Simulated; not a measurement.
# Relaxation of AgPd

These are results of an electronic-structure code, DFT PBE, scalar-relativistic, plane waves, PAW, not measurements. (420 eV cutoff, 18×18×18 k-mesh, Gaussian smearing of 0.10 eV, no spin polarisation)

What was changed in PdAu: Au → Ag on all its sites, cell and atoms relaxed.

Input:

```yaml
crystal:
  lattice:
    - [1.4687249135, 0.8479687242, 4.7451417659]
    - [-1.4687249135, 0.8479687242, 4.7451417659]
    - [0.0, -1.6959374483, 4.7451417659]
  atoms:
    - { symbol: Pd, position: [0.5, 0.5, 0.5] }
    - { symbol: Ag, position: [0.0, 0.0, 0.0] }
basis:
  ecutwfc: 420
kpoints:
  mp_grid: { grid: [18, 18, 18] }
hamiltonian:
  xc: pbe
scf:
  occupations: { method: gaussian, width: 0.1 }
output:
  forces: true
  stress: true
  eigenvalues: true
relax:
  adjacent_minimum: "off"
  f_tol: 0.01
  max_steps: 60
  cell: { stress_tol: 0.1 }
```

F is the free energy. Steps run on the plane waves of an earlier cell, but the last one, and at times one on the way, on a freshly chosen basis, so a repeated geometry can differ a little in energy.

Steps:

```tsv
step	F − F(1) (eV)	largest force component (eV/Å)	V (Å³/atom)	P (GPa)
1	0.0000	0.000	17.729	-7.83
2	-0.0123	0.000	15.372	10.04
3	-0.0702	0.000	16.609	-1.44
4	-0.0722	0.000	16.442	-0.21
5	-0.0723	0.000	16.419	-0.03
6	-0.0711	0.000	16.419	-0.01
```

Relaxed structure:

```cif
data_structure
_symmetry_space_group_name_H-M 'P 1'
_symmetry_Int_Tables_number 1
_cell_length_a 4.9487
_cell_length_b 4.9487
_cell_length_c 4.9487
_cell_angle_alpha 33.475
_cell_angle_beta 33.475
_cell_angle_gamma 33.475
_cell_volume 32.84
loop_
_atom_site_label
_atom_site_type_symbol
_atom_site_fract_x
_atom_site_fract_y
_atom_site_fract_z
_atom_site_occupancy
Pd1 Pd 0.50000 0.50000 0.50000 1
Ag1 Ag 0.00000 0.00000 0.00000 1
```

Symmetry: R-3m, No. 166, trigonal system. Conventional cell: a = 2.850 Å, b = 2.850 Å, c = 14.001 Å, α = 90.00°, β = 90.00°, γ = 120.00°. Pd (site symmetry -3m) is surrounded by 6 Pd at 2.85 Å and 6 Ag at 2.86 Å. Ag (site symmetry -3m) has 6 Ag at 2.85 Å and 6 Pd at 2.86 Å as nearest neighbours.

The run converged. The run took roughly 70 core-seconds.